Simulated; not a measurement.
How the vibrations of PbF$_{2}$ change with volume

The calculation used DFT PBE+D3(BJ), scalar-relativistic, plane waves, PAW. Settings: 420 eV plane-wave cutoff, Γ-centred 8×8×8 mesh, fixed occupations. No spin polarisation. Phonons by linear response, acoustic sum rule imposed.

Equilibrium structure at this level:
```cif
data_structure
_symmetry_space_group_name_H-M 'P 1'
_symmetry_Int_Tables_number 1
_cell_length_a 4.2160
_cell_length_b 4.2160
_cell_length_c 4.2160
_cell_angle_alpha 60.000
_cell_angle_beta 60.000
_cell_angle_gamma 60.000
_cell_volume 52.99
loop_
_atom_site_label
_atom_site_type_symbol
_atom_site_fract_x
_atom_site_fract_y
_atom_site_fract_z
_atom_site_occupancy
Pb1 Pb 0.00000 0.00000 0.00000 1
F1 F 0.25000 0.25000 0.25000 1
F2 F 0.75000 0.75000 0.75000 1
```

Spin–orbit coupling is left out, which matters for heavy elements.

Cells at 0.98 and 1.02 times the equilibrium volume were relaxed in shape and atoms as far as symmetry leaves them free; γ = −d ln ν / d ln V, modes matched by rank.

Problem. Give the optical frequencies at Γ without the LO field (cm⁻¹) at the three volumes and the mode Grüneisen parameters.

Solution.
| 0.98 V | V | 1.02 V | γ | degeneracy |
| --- | --- | --- | --- | --- |
| 118 | 106 | 94 | 5.78 | 3 |
| 253 | 244 | 236 | 1.74 | 3 |

Problem. What pressures hold the two strained cells, and what bulk modulus follows?

Solution. 1.49 GPa at 0.98 V and -1.32 GPa at 1.02 V, so B = −dP/d ln V ≈ 70 GPa.

Problem. How does the gap respond?

Solution. It is 4.42, 4.42 and 4.42 eV at 0.98, 1 and 1.02 V: dE_g/d ln V = 0.1 eV.

Problem. And the dielectric constants (a third of the trace)?

Solution. ε∞: 3.33, 3.31, 3.29; ε0: 25.1, 29.5, 35.8, in order of rising volume.

Wall time of the runs, where recorded: PBE+D3(BJ) single point (2 runs, 3 atoms), 3.2 to 4 s each; PBE+D3(BJ) cell relaxation (3 atoms), 7.2 s; PBE+D3(BJ) phonon run (3 runs), 86 to 89 s each. They ran on one thread of Arm Neoverse N1. Launch command: `dft run input.yaml --threads 1 --pin off --max-ram 1228MiB --backend cpu --events-out ev --progress --plain --runs-dir out`. This isn't a like-for-like benchmark. The hosts were shared, and the program was a development build.
